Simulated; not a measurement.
TiS2:

```
Ti S
1.0
     3.41200    0.00000    0.00000
    -1.70600    2.95488    0.00000
     0.00000    0.00000    5.69500
Ti S
1 2
Direct
  0.00000 0.00000 0.00000
  0.66667 0.33333 0.75000
  0.33333 0.66667 0.25000
```

```yaml
Program: an electronic-structure code
Task: single point
Functional: PBE
Potentials_or_basis: built-in PAW
Cutoff: "420 eV (not typed: the program's choice for these potentials)"
k_mesh: 9 × 9 × 5
Occupations: fermi-dirac, width 0.05 eV
Spin: no spin polarisation
```

On this cell: pressure 0.4 GPa; largest force 0.133 eV/Å; band gap on the k mesh none (metal or under the smearing width).

The same run follows on a disturbed copy (atoms moved at random, drawn with an rms of 0.05 Å):

```xyz
3
Lattice="3.4120 0.0000 0.0000 -1.7060 2.9549 0.0000 0.0000 0.0000 5.6950" Properties=species:S:1:pos:R:3 pbc="T T T"
Ti    0.0654   -0.0081   -0.0013
S     1.7165    0.9829    4.2682
S     0.0343    1.9488    1.4553
```

**Question.** What changes?

**Answer.** The energy (extrapolated to zero smearing) moves by +4.2 meV/atom; pressure -0.5 GPa; largest force 0.453 eV/Å; band gap on the k mesh none (metal or under the smearing width).

Forces in eV/Å, atoms in the order of the input:
```
Ti  -0.062 -0.008  0.215
S    0.112 -0.047  0.232
S   -0.050  0.055 -0.447
```

Stress tensor (GPa, compression positive):
```
-0.70  0.19 -0.61
 0.19 -0.53  0.38
-0.61  0.38 -0.42
```

Timing: of two timed runs behind this (PBE single point; inputs of 3 atoms), the shorter needed 2.8 s of wall time and the longer 9.6 s, on one thread of Intel Xeon at 2.3 GHz. Launch command: `dft run input.yaml --threads 1 --pin off --max-ram 3584MiB --backend cpu --events-out ev --progress --plain --runs-dir out`. The hosts were shared, and the program was a development build.
